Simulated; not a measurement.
Ca:

```
Ca
1.0
    -2.24000    2.24000    2.24000
     2.24000   -2.24000    2.24000
     2.24000    2.24000   -2.24000
Ca
1
Direct
  0.00000 0.00000 0.00000
```

This isn't the form of Ca at room conditions, which is fcc.

- Program: an electronic-structure code
- Task: relaxation of cell and atoms
- Functional: BLYP
- Dispersion: D3(BJ)
- Potentials or basis: built-in PAW
- Cutoff: 420 eV (not typed: the program's choice for these potentials)
- k mesh: 8 × 8 × 8
- Occupations: fermi-dirac, width 0.05 eV
- Spin: no spin polarisation

At the start: volume 44.96 Å³/atom.

Question: Where does the relaxation end?

Answer: It ends after 6 steps and the volume is 36.94 Å³/atom (-17.8 %); space group Im-3m (No. 229, to 0.05 Å).

Step by step:
```
step  energy change (eV)  largest force (eV/Å)  volume (Å³)
   1              0.0000                0.0000        44.96
   2             -0.0423                0.0000        42.01
   3             -0.0751                0.0000        36.04
   4             -0.0764                0.0000        37.11
   5             -0.0764                0.0000        36.94
   6             -0.0763                0.0000        36.94
```

Final structure:
```
Ca
1.0
    -2.09809    2.09809    2.09809
     2.09809   -2.09809    2.09809
     2.09809    2.09809   -2.09809
Ca
1
Direct
  0.00000 0.00000 0.00000
```

Caveat: the volume moved by over 15 %; the plane-wave basis is chosen anew once the cell has moved, so the energies of steps on either side of that aren't comparable; pairwise dispersion overbinds metals, which lowers pressure and volume; the PAW data sets come from PBE, with cores solved anew for the run's functional, which leaves a small shift of forces and pressure.

Run time: the BLYP+D3(BJ) cell relaxation behind this needed 2.7 s (wall time) on 2 threads of Arm Neoverse V2, with a peak memory of 0.28 GiB. Command: `dft run input.yaml --threads 2 --pin off --max-ram 5632MiB --backend cpu --events-out ev --progress --plain --runs-dir out`. The host was shared with other jobs. The program was a development build.
